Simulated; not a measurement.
# Could YSb exist in this structure?

Plane-wave DFT with scalar-relativistic PAW potentials. The crystal relaxes under PBE to Fm-3m with a = 6.204 Å, 29.85 Å³/atom. No spin polarisation.

```cif
data_structure
_symmetry_space_group_name_H-M 'Fm-3m'
_symmetry_Int_Tables_number 225
_cell_length_a 6.2043
_cell_length_b 6.2043
_cell_length_c 6.2043
_cell_angle_alpha 90.000
_cell_angle_beta 90.000
_cell_angle_gamma 90.000
_cell_volume 238.82
loop_
_atom_site_label
_atom_site_type_symbol
_atom_site_symmetry_multiplicity
_atom_site_Wyckoff_symbol
_atom_site_fract_x
_atom_site_fract_y
_atom_site_fract_z
_atom_site_occupancy
Y1 Y 4 b 0.50000 0.00000 0.00000 1
Sb1 Sb 4 a 0.00000 0.00000 0.00000 1
```

Problem. Test it against the elements, against displacements at the zone centre and against strain.

Solution.
- Energy over the elements: -1.182 eV/atom (PBE, standard states in the same functional, gases uncorrected)
- Optical modes at Γ: all 3 real, at 170 cm⁻¹ (PBEsol, no gap at this level, so no LO-TO term)
- Least eigenvalue of the elastic tensor: 23 GPa (PBEsol, smearing 0.15 eV on a cell relaxed with it; where the run has no gap this value hangs on mesh and smearing)

It passes all three tests. So it is a local minimum against everything tried and bound against the elements. Modes at other wave vectors, other structures and decomposition into other compounds weren't tested here. The modes and the tensor belong to cells relaxed at their own level (28.60 Å³/atom for the tensor), not to the cell shown; modes and shear constants soften as a cell grows, so the larger cell shown may fail a test that the smaller one passes.

Spin-orbit coupling is left out, which matters for the bands of heavy elements.

Timing: 7 timed runs behind this needed 1.7 to 84 s of wall time each (median 12 s), on 1 to 4 threads of Arm Neoverse V1 or Intel Xeon Platinum 8259CL (Skylake/Cascade Lake), where recorded. Of these: PBE cell relaxation (2 atoms), 12 s on 2 threads; PBEsol phonon run, 44 s on one thread; PBEsol elastic-constant run (2 atoms), 84 s on one thread. This isn't a like-for-like benchmark. Some hosts were shared, so the times are rough. The program was a development build.
